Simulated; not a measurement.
The system is CuCl.

```
Cu Cl
1.0
     3.91000    0.00000    0.00000
    -1.95500    3.38616    0.00000
     0.00000    0.00000    6.42000
Cu Cl
2 2
Direct
  0.66667 0.33333 0.50000
  0.33333 0.66667 0.00000
  0.66667 0.33333 0.88500
  0.33333 0.66667 0.38500
```

* Program: an electronic-structure code
* Task: relaxation of cell and atoms
* Functional: PBEsol
* Potentials or basis: all-electron LAPW, scalar-relativistic
* Basis error allowed: 0.002 eV/atom
* k mesh: 8 × 8 × 4
* Occupations: fermi-dirac, width 0.05 eV
* Spin: no spin polarisation

At the start: volume 21.25 Å³/atom.

Q: How do energy, volume and symmetry change on relaxing?

A: Over 6 steps the energy falls by 60.0 meV/atom and the volume is 18.51 Å³/atom (-12.9 %); space group P6_3mc (No. 186, to 0.05 Å).

Step by step:
```
step  energy change (eV)  largest force (eV/Å)  volume (Å³)
   1              0.0000                0.0246        85.00
   2             -0.1542                0.0680        80.01
   3             -0.2186                0.0236        71.88
   4             -0.2397                0.0043        74.19
   5             -0.2399                0.0017        74.03
   6             -0.2400                0.0016        74.03
```

Final structure:
```
Cu Cl
1.0
     3.71916    0.00000    0.00000
    -1.85958    3.22089    0.00000
     0.00000    0.00000    6.18005
Cu Cl
2 2
Direct
  0.66667 0.33333 0.50848
  0.33333 0.66667 0.00848
  0.66667 0.33333 0.87652
  0.33333 0.66667 0.37652
```

Run time: the PBEsol cell relaxation behind this (4 atoms in its input) took 70 s on 2 threads of Intel Xeon Platinum 8375C (Ice Lake), with a peak memory of 0.46 GiB. Command: `dft run input.yaml --threads 2 --pin off --max-ram 8192MiB --backend cpu --events-out ev --progress --plain --runs-dir out`. The host was shared, and the program was a development build.
